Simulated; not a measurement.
Crystal: WO3.

```
W O
1.0
     5.30310    0.00000    0.00000
     0.00000    5.30310    0.00000
     0.00000    0.00000    3.93480
W O
2 6
Direct
  0.00000 0.50000 0.06640
  0.50000 0.00000 0.93360
  0.00000 0.50000 0.50600
  0.50000 0.00000 0.49400
  0.25000 0.25000 0.00000
  0.75000 0.25000 0.00000
  0.75000 0.75000 0.00000
  0.25000 0.75000 0.00000
```

Base run:

| Quantity | Value |
| --- | --- |
| Program | unnamed code |
| Functional | RPBE |
| Potentials or basis | built-in PAW |
| Cutoff | 420 eV (not typed: the program's choice for these potentials) |
| k mesh | 4 × 4 × 5 |
| Occupations | fermi-dirac, width 0.05 eV |
| Spin | no spin polarisation |

Its results: band gap on the k mesh 0.68 eV, indirect (least direct gap 0.69 eV); pressure 11.1 GPa; largest force 1.057 eV/Å.

Question: After a change of settings the same cell gave: band gap on the k mesh 0.68 eV, indirect (least direct gap 0.69 eV); pressure 12.4 GPa; largest force 1.371 eV/Å. Which change was it?
A. functional from RPBE to PBEsol
B. functional from RPBE to BLYP
C. functional from RPBE to revPBE
D. functional from RPBE to r2SCAN; cutoff from 420 eV (not typed: the program's choice for these potentials) to 500 eV (not typed: the program's choice for these potentials)

Answer: B.

Caveats: spin-orbit coupling is left out, which moves the levels of the heavy elements; the cell was measured hot, at 1200 K; the PAW data sets come from PBE, with cores solved anew for the run's functional, which leaves a small shift of forces and pressure; forces of over 1 eV/Å show positions far from the minimum, so gaps and moduli don't describe the material at rest.

Wall times with 8 atoms in the input: revPBE band structure, 4.4 s; BLYP band structure, 4.4 s; RPBE band structure, 4.5 s; PBEsol band structure, 6.4 s; r2SCAN band structure, 12 s. They ran on 4 threads of Arm Neoverse V2. Launch command: `dft run input.yaml --threads 4 --pin off --max-ram 11264MiB --backend cpu --events-out ev --progress --plain --runs-dir out`. The times give a sense of scale, and aren't a controlled comparison. The hosts were shared with other jobs. The program was a development build.
